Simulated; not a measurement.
A sublattice moved along a line in AlGaAs2

Theory: DFT PBEsol, scalar-relativistic, plane waves, PAW. Cutoff 420 eV, Γ-centred 12×12×12 k-points, Gaussian smearing of 0.05 eV. No spin polarisation. Energies are free energies at this smearing, counted from the undisturbed cell; pressure is positive in compression.

The undisturbed cell (as given, not relaxed at this level; it stands at -0.1 GPa, and it needn't be the usual structure):

```
CELL_PARAMETERS angstrom
2.00566 1.15797 6.54588
-2.00566 1.15797 6.54588
0.00000 -2.31594 6.54588
ATOMIC_POSITIONS crystal
Al 0.99976 0.99976 0.99976
Ga 0.50013 0.50013 0.50013
As 0.12484 0.12484 0.12484
As 0.62527 0.62527 0.62527
```

Every Al atom is moved by x along the Cartesian unit vector (0.000, -0.578, -0.816); the cell and all other atoms stay fixed.

```csv
x (Å),ΔE (meV/cell)
-0.5000,1420.5
-0.3750,776.9
-0.2500,337.0
0.0000,0.0
0.1250,79.6
0.2500,322.3
0.3750,735.8
0.5000,1334.8
```

Predict the force along x on the moved atoms (eV/Å) at each point.

```tsv
x (Å)	force along x on the moved atoms (eV/Å)
-0.5000	6.01
-0.3750	4.31
-0.2500	2.75
0.0000	0.01
0.1250	-1.28
0.2500	-2.61
0.3750	-4.03
0.5000	-5.58
```

Timing: 8 of the runs behind this (PBEsol single point; inputs of 4 atoms) took 29 to 43 s of wall time each (median 30 s), on one thread of AMD EPYC 9R45 (Zen 5) or Intel Xeon Platinum 8488C (Sapphire Rapids). The hosts were shared, and the program was a development build.
